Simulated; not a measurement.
## Stability of a relaxed cell of ScRu

Atoms and cell were relaxed at zero pressure (1.6 % in volume from the start). The relaxed cell:

```
CELL_PARAMETERS angstrom
3.21227 0.00000 0.00000
0.00000 3.21227 0.00000
0.00000 0.00000 3.21227
ATOMIC_POSITIONS crystal
Sc 0.50000 0.50000 0.50000
Ru 0.00000 0.00000 0.00000
```

Space group Pm-3m (No. 221); conventional cell a = 3.212 Å, b = 3.212 Å, c = 3.212 Å, α = 90.00°, β = 90.00°, γ = 90.00°.

Method: PBE, PAW datasets, plane waves to 420 eV, 11×11×11 Γ-centred mesh, fermi-dirac occupations of width 0.100 eV. Spin: none; no U, no spin-orbit coupling.

Problem. What is its formation energy?

Solution. -0.512 eV an atom at 0 K against the elements' lowest computed crystals and the free molecules of gases, with no empirical correction.

Problem. Is it stable against splitting into other phases?

Solution. Among the phases that we computed and relaxed alike, the lowest mixture with other formulas is 42 % Sc₁₁Ru₄ + 58 % ScRu$_{2}$ (shares of atoms). The cell lies 133 meV an atom below it, so this formula doesn't split. No lower structure of the same formula is in the table beyond the error of 20 meV, so it is stable at this level.

The start was: a database entry at a slightly scaled volume.

Caveats: differences under 20 meV an atom lie within the error of meshes and cutoff; no moments were allowed, so a magnetic state may lie lower; the relaxation keeps the start's symmetry, so a distorted cell may lie lower.

Time and hardware: the run behind this (2 atoms in its input) took 18 s of wall time on 2 threads (processor not recorded). The command was `dft run input.yaml --threads 2 --pin off --max-ram 2560MiB --backend cpu --events-out ev --progress --plain --runs-dir out`. The program was a development build.
